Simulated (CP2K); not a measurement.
The system is YN.

```
Y N
1.0
     3.74483    0.00000    0.00000
     1.87241    3.24312    0.00000
     1.87241    1.08104    3.05764
Y N
1 1
Direct
  0.00000 0.00000 0.00000
  0.25000 0.25000 0.25000
```

The cell comes from a database or a generator and needn't be the stable form of this composition.

Program: CP2K 2026.2. Alike in all runs: task band structure; no spin polarisation; cell as given; k mesh 9 × 9 × 9.

Q: Order these runs on this cell by their pressure, lowest first.
A. level PBEsol; potentials or basis POTENTIAL_UZH Y GTH-PBE-q11, N GTH-PBE-q5; TZVP-MOLOPT-PBE-GTH basis; smearing fermi-dirac 0.01 eV; EPS_DEFAULT 1.0E-10; NGRIDS 5; points a segment of the path (NPOINTS) 10; bands added on the path 2; CUTOFF of the grids 450 Ry
B. level LDA; potentials or basis GTH_POTENTIALS Y GTH-PADE-q11, N GTH-PADE-q5; TZVP-MOLOPT-PBE-GTH basis; smearing fermi-dirac 0.01 eV; EPS_DEFAULT 1.0E-10; NGRIDS 4; points a segment of the path (NPOINTS) 10; bands added on the path 2; CUTOFF of the grids 450 Ry
C. level r2SCAN; potentials or basis POTENTIAL_UZH Y GTH-SCAN-q11, N GTH-SCAN-q5; TZVP-MOLOPT-SCAN-GTH basis; smearing fermi-dirac 0.1 eV; EPS_DEFAULT 1.0E-9; NGRIDS 5; points a segment of the path (NPOINTS) 6; bands added on the path 6; CUTOFF of the grids 675 Ry

A: B (-7.4 GPa), A (-3.6 GPa), C (-1.5 GPa).

Caveats: the basis of atomic orbitals isn't converged, which shifts pressures, moduli and gaps; the potentials were made for another functional, which shifts forces and pressure (some runs).

Wall-clock times with 2 atoms in the input: PBEsol band structure, 86 s; LDA band structure, 92 s; r2SCAN band structure, 3.9 min. They ran on one thread of Intel Xeon Platinum 8488C (Sapphire Rapids). Launch command: `OMP_NUM_THREADS=1 cp2k.psmp -i yn_bands.inp -o yn_bands.out`. This isn't a like-for-like benchmark. The hosts were shared, so the times are rough.
